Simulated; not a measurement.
CrBr2: the effect of functional

CrBr2:

```xyz
3
Lattice="3.6941 -1.8063 0.0000 3.6941 1.8063 0.0000 -0.7170 0.0000 6.3786" Properties=species:S:1:pos:R:3 pbc="T T T"
Br    2.0673    0.0000    4.8909
Br    4.6038    0.0000    1.4877
Cr    0.0000    0.0000    0.0000
```

The cell is a database's computed one.

The cell isn't the ideal one: volume scaled by 0.96.

Alike in all runs:

| Item | Value |
| --- | --- |
| Program | unnamed code |
| Task | single point |
| Potentials or basis | all-electron LAPW, scalar-relativistic |
| Cutoff | 259 eV (chosen from the basis error) |
| Basis error allowed | 0.002 eV/atom |
| k mesh | 8 × 8 × 4 |
| Occupations | fermi-dirac, width 0.05 eV |
| Spin | collinear spin, ferromagnetic start |
| Starting moments | [0.0, 0.0, 3.0] μB |

Problem. One run gave: gap on the mesh 0.28 eV; pressure -2.9 GPa; largest force 0.32 eV/Å. Which functional did it use?
A. PBEsol
B. LDA
C. r2SCAN

Solution. B.

```csv
functional,gap on the mesh (eV),pressure (GPa),largest force (eV/Å)
LDA,0.28,-2.9,0.32
PBEsol,0.43,-0.9,0.13
r2SCAN,1.12,1.0,0.21
```

Caveats: this functional lacks dispersion, which binds the layers, so the pressure and a relaxed spacing across them are unreliable (some runs).

A k mesh can miss the band edges.

Wall time of the runs with 3 atoms in the input: LDA single point, 30 s; PBEsol single point, 33 s; r2SCAN single point, 45 s. They ran on 4 threads of Intel Xeon Platinum 8259CL (Skylake/Cascade Lake). The times give a sense of scale, and aren't a controlled comparison. The hosts were shared, so the times are rough. The program was a development build.
